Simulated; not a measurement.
# MnAu: the effect of functional

The system is MnAu.

```
Au Mn
1.0
     3.23069    0.00000    0.00000
     0.00000    3.23069    0.00000
     0.00000    0.00000    3.35342
Au Mn
1 1
Cartesian
  0.0000 0.0000 0.0000
  1.6153 1.6153 1.6767
```

The cell comes from a database or a generator and needn't be the stable form of this composition.

The cell isn't the ideal one: volume scaled by 1.04.

Alike in all runs:

| Item | Value |
| --- | --- |
| Program | unnamed code |
| Task | single point |
| Potentials or basis | built-in PAW |
| k mesh | 8 × 8 × 8 |
| Occupations | fermi-dirac, width 0.05 eV |
| Spin | collinear spin, ferromagnetic start |
| Starting moments | [0.0, 4.0] μB |

| functional | cutoff | pressure (GPa) | moment (μB) |
| --- | --- | --- | --- |
| LDA | 420 eV (not typed: the program's choice for these potentials) | -15.7 | 4.12 |
| PBEsol | 420 eV (not typed: the program's choice for these potentials) | ? | ? |
| r2SCAN | 500 eV (not typed: the program's choice for these potentials) | -5.8 | 4.39 |

Q: What does the run with functional PBEsol give?

A: Pressure -11.0 GPa; moment 4.20 μB.

Caveats: the PAW data sets come from PBE, with cores solved anew for the run's functional, which leaves a small shift of forces and pressure; the magnetic or orbital state may not be the lowest (some runs).

Runs at the PBE level aren't shown here.

Wall time of the runs with 2 atoms in the input: LDA single point, 14 s; PBEsol single point, 16 s; r2SCAN single point, 34 s. They ran on 2 threads of Intel Xeon at 2.5 GHz (Skylake/Cascade Lake). Launch command: `dft run input.yaml --threads 2 --pin off --max-ram 5632MiB --backend cpu --events-out ev --progress --plain --runs-dir out`. This isn't a like-for-like benchmark. The hosts were shared with other jobs. The program was a development build.
